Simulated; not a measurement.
**TiSi under changes of volume**

One of the cells (14.684 Å³/atom); the others are scaled copies at fixed shape and fractional positions:

```
CELL_PARAMETERS angstrom
3.79895 0.00000 0.00000
0.00000 1.80670 2.13948
0.00000 -1.80670 2.13948
ATOMIC_POSITIONS crystal
Ti 0.00000 0.04484 0.04484
Si 0.50000 0.55666 0.55666
```

The cell comes from a database or a generator and needn't be the stable form of this composition.

- Program: an electronic-structure code
- Functional: HSE06
- Potentials or basis: built-in PAW
- Cutoff: 420 eV (not typed: the program's choice for these potentials)
- k mesh: 4 × 6 × 6
- Occupations: fermi-dirac, width 0.05 eV
- Spin: no spin polarisation

```tsv
volume (Å³/atom)	energy over the lowest point (meV/atom)	pressure (GPa)	largest force (eV/Å)
13.803	13.67	7.2	0.057
14.097	3.73	3.7	0.049
14.391	0.00	0.4	0.042
14.684	1.86	-2.5	0.036
14.978	8.78	-5.1	0.030
15.272	?	?	?
15.566	35.84	-9.6	0.019
```

Problem. What does the run at 15.272 Å³/atom give?

Solution. Energy over the lowest point 20.24 meV/atom; pressure -7.4 GPa; largest force 0.024 eV/Å.

Worked out: A Birch-Murnaghan fit of order 3 (a polynomial in V^(-2/3)) to the other rows has its minimum at 14.43 Å³/atom with B0 = V·E''(V) = 148 GPa and B' = 4.1 at fixed shape and positions, which overstates the stiffness. It gives 20.25 meV/atom at 15.272 Å³/atom, against the run's 20.24, and -dE/dV = -7.4 GPa, against -7.4.

Energies are extrapolated to zero smearing.

Caveats: all runs use coarse meshes; the PAW data sets come from PBE, with cores solved anew for the run's functional, which leaves a small shift of forces and pressure; the thresholds are loose for stress.

Run times: 7 timed runs behind this (HSE06 single point; inputs of 2 atoms) took 14 to 24 s of wall time each (median 17 s), on one NVIDIA H100 GPU, with 2 threads of AMD EPYC 7R13 (Zen 3). The hosts were shared with other jobs. The program was a development build.
